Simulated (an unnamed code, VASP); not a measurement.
# Two plane-wave programs on CsBr

```
Cs Br
1.0
     4.38931    0.00000    0.00000
     0.00000    4.38931    0.00000
     0.00000    0.00000    4.38931
Cs Br
1 1
Direct
  0.00000 0.00000 0.00000
  0.50000 0.50000 0.50000
```

Alike in both runs: functional PBE; k mesh 6 × 6 × 6; occupations gaussian, width 0.02 eV; no spin polarisation.

The unnamed code relaxed the structure, and its values are those at the end. VASP's run is a single point on that final structure, the one shown.

```csv
,VASP,unnamed code
version,VASP 6.6.1,unnamed code
potentials or method,"VASP PAW PBE potentials, release 64 (Cs_sv, Br)","scalar-relativistic, plane waves, PAW"
plane-wave cutoff (eV),520,420
valence electrons in the cell,16,16
```

The unnamed code gave:

```
gap on the k mesh at the Fermi level (eV) : 4.25
least direct gap on the mesh (eV)         : 4.28
pressure (GPa)                            : 0.0
```

**Question.** Estimate VASP's values.

**Answer.** gap on the k mesh at the Fermi level (eV): 4.24; least direct gap on the mesh (eV): 4.27; pressure (GPa): 0.0.

Caveats: spin-orbit coupling is left out, which moves the levels of the heavy elements. A k mesh can miss the band edges.

Cost of the runs:

|  | unnamed code | VASP |
| --- | --- | --- |
| wall time | 8.3 s | not given |
| run on | 1 thread | 1 core |
| processor | Arm Neoverse V1 | Intel Xeon Platinum 8488C (Sapphire Rapids) |
| launch command | `dft run input.yaml --threads 1 --pin off --max-ram 2560MiB --backend cpu --events-out ev --progress --plain --runs-dir out` | `mpirun -np 1 vasp_std > vasp.out` |

Each run was timed once on a shared host, so it is rough. The unnamed code's time covers its whole relaxation, of 5 steps. The unnamed code was a development build. These times show the scale of the cost.
